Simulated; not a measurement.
**MnI2: band structure with PBEsol**

Crystal: MnI2.

```
CELL_PARAMETERS angstrom
4.16000 0.00000 0.00000
-2.08000 3.60267 0.00000
0.00000 0.00000 6.82000
ATOMIC_POSITIONS crystal
I 0.66667 0.33333 0.75000
I 0.33333 0.66667 0.25000
Mn 0.00000 0.00000 0.00000
```

```yaml
Program: an electronic-structure code
Task: band structure
Functional: PBEsol
Potentials_or_basis: built-in PAW
Cutoff: "420 eV (not typed: the program's choice for these potentials)"
k_mesh: 7 × 7 × 4
Occupations: fermi-dirac, width 0.05 eV
Spin: collinear spin, ferromagnetic start
Starting_moments: "[0.0, 0.0, 4.0] μB"
Path: "[[\"G\", \"M\", \"K\", \"G\", \"A\", \"L\", \"H\", \"A\"], [\"L\", \"M\"], [\"K\", \"H\"]]"
Points_for_each_segment_of_the_path: 14
```

| Item | Value |
| --- | --- |
| Pressure | -2.5 GPa |
| Largest force | 0.533 eV/Å |
| Band gap on the k mesh | 1.12 eV, indirect (least direct gap 1.26 eV) |
| Band gap along the path | 1.10 eV, indirect (least direct gap 1.24 eV) |
| Net moment | 5.00 μB per cell |
| Absolute moment | 5.00 μB per cell |
| Site moments | I +0.10; Mn +4.49 μB |

Forces in eV/Å, atoms in the order of the input:
```
I    0.000  0.000  0.533
I    0.000  0.000 -0.533
Mn   0.000  0.000  0.000
```

Levels at the corners of the path, in eV from the valence-band top:
Spin up:
| point | band 24 | band 25 | band 26 | band 27 | band 28 | band 29 | band 30 | band 31 |
| --- | --- | --- | --- | --- | --- | --- | --- | --- |
| Γ | -0.88 | -0.82 | -0.15 | -0.15 | 2.55 | 3.89 | 6.02 | 6.02 |
| M | -2.29 | -2.17 | -0.65 | -0.14 | 2.87 | 4.40 | 5.23 | 6.08 |
| K | -2.00 | -2.00 | -1.05 | -1.05 | 2.78 | 6.52 | 6.52 | 6.96 |
| Γ | -0.88 | -0.82 | -0.15 | -0.15 | 2.55 | 3.89 | 6.02 | 6.02 |
| A | -1.02 | -1.02 | 0.00 | 0.00 | 3.86 | 3.97 | 5.81 | 5.81 |
| L | -1.95 | -1.93 | -0.45 | -0.42 | 2.52 | 4.20 | 5.16 | 5.97 |
| H | -2.20 | -2.20 | -0.35 | -0.35 | 3.78 | 4.87 | 4.87 | 6.40 |
| A | -1.02 | -1.02 | 0.00 | 0.00 | 3.86 | 3.97 | 5.81 | 5.81 |
| L | -1.95 | -1.93 | -0.45 | -0.42 | 2.52 | 4.20 | 5.16 | 5.97 |
| M | -2.29 | -2.17 | -0.65 | -0.14 | 2.87 | 4.40 | 5.23 | 6.08 |
| K | -2.00 | -2.00 | -1.05 | -1.05 | 2.78 | 6.52 | 6.52 | 6.96 |
| H | -2.20 | -2.20 | -0.35 | -0.35 | 3.78 | 4.87 | 4.87 | 6.40 |
Spin down:
```
point  band 19  band 20  band 21  band 22  band 23  band 24  band 25  band 26
    Γ    -1.71    -0.74    -0.74    -0.69     1.41     1.41     1.47     2.27
    M    -2.62    -2.04    -1.99    -1.68     1.10     1.77     1.81     2.31
    K    -3.07    -2.48    -2.25    -2.25     1.59     1.78     1.78     2.09
    Γ    -1.71    -0.74    -0.74    -0.69     1.41     1.41     1.47     2.27
    A    -1.62    -1.62    -0.88    -0.88     1.41     1.41     1.50     2.38
    L    -1.97    -1.91    -1.75    -1.75     1.11     1.76     1.81     2.26
    H    -3.48    -2.89    -1.67    -1.67     1.62     1.72     1.72     2.36
    A    -1.62    -1.62    -0.88    -0.88     1.41     1.41     1.50     2.38
    L    -1.97    -1.91    -1.75    -1.75     1.11     1.76     1.81     2.26
    M    -2.62    -2.04    -1.99    -1.68     1.10     1.77     1.81     2.31
    K    -3.07    -2.48    -2.25    -2.25     1.59     1.78     1.78     2.09
    H    -3.48    -2.89    -1.67    -1.67     1.62     1.72     1.72     2.36
```

Run time: 13 s on 2 threads of Intel(R) Xeon(R) 6975P-C (Granite Rapids) (shared host), peak memory 0.64 GiB.

Caveat: spin-orbit coupling is left out, which moves the levels of the heavy elements; the cell's inner coordinates are idealised or old, which leaves forces on the atoms; this functional lacks dispersion, which binds the layers, so the pressure and a relaxed spacing across them are unreliable; the PAW data sets come from PBE, with cores solved anew for the run's functional, which leaves a small shift of forces and pressure.
